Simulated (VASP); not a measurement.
## CrSBr in VASP: the effect of Hubbard term

CrSBr:

```
Br Cr S
1.0
     3.54046    0.00000    0.00000
     0.00000    4.75547    0.00000
     0.00000    0.00000    8.39404
Br Cr S
2 2 2
Cartesian
  1.7702 2.3777 2.8040
  0.0000 0.0000 5.5901
  0.0000 2.3777 1.0178
  1.7702 0.0000 7.3762
  0.0000 0.0000 0.5918
  1.7702 2.3777 7.8023
```

The cell is a database's computed one.

Alike in all runs:

- Program: VASP 6.6.1
- Task: single point
- Functional: PBE
- Potentials or basis: VASP PAW PBE potentials, release 64 (Br, Cr_pv, S)
- Cutoff: 520 eV
- k mesh: 6 × 5 × 3
- Occupations: fermi-dirac, width 0.05 eV
- Spin: collinear spin, ferromagnetic start
- Starting moments: [0.0, 0.0, 3.0, 3.0, 0.0, 0.0] μB
- Further INCAR settings: ALGO = Fast; EDIFF = 1e-06

```tsv
Hubbard term	gap on the mesh (eV)	pressure (GPa)	largest force (eV/Å)
none	0.41	0.2	0.14
Cr d U = 2 eV	0.84	1.9	0.15
Cr d U = 3 eV	0.89	2.7	0.23
Cr d U = 4 eV	0.92	3.6	0.34
Cr d U = 5 eV	0.96	4.4	0.44
Cr d U = 6 eV	1.01	5.2	0.54
Cr d U = 8 eV	?	?	?
```

**Question.** What does the run with Hubbard term Cr d U = 8 eV give?

**Answer.** gap on the mesh 1.18 eV; pressure 6.9 GPa; largest force 0.73 eV/Å.

Worked out: A parabola through the other rows of the gap on the mesh, of slope -0.116 eV per eV there, extrapolates to 0.83 eV, against the run's 1.18. A straight line through the other rows of the pressure, of slope 0.836 GPa per eV, extrapolates to 6.9 GPa, against the run's 6.9. A parabola through the other rows of the largest force, of slope 0.191 eV/Å per eV there, extrapolates to 0.89 eV/Å, against the run's 0.73.

Caveats: an odd mesh through Γ misses points on the zone boundary, where band edges often lie; only a ferromagnetic start was run, and an antiferromagnetic order may lie lower in energy.

Wall-clock times with 6 atoms in the input: PBE+U single point (6 runs), 7.1 to 9.8 min each; PBE single point, 7.8 min. They ran on one MPI rank of AMD EPYC 7571. Launch command: `mpirun -np 1 vasp_std > vasp.out`. This isn't a like-for-like benchmark. The hosts were shared with other jobs.
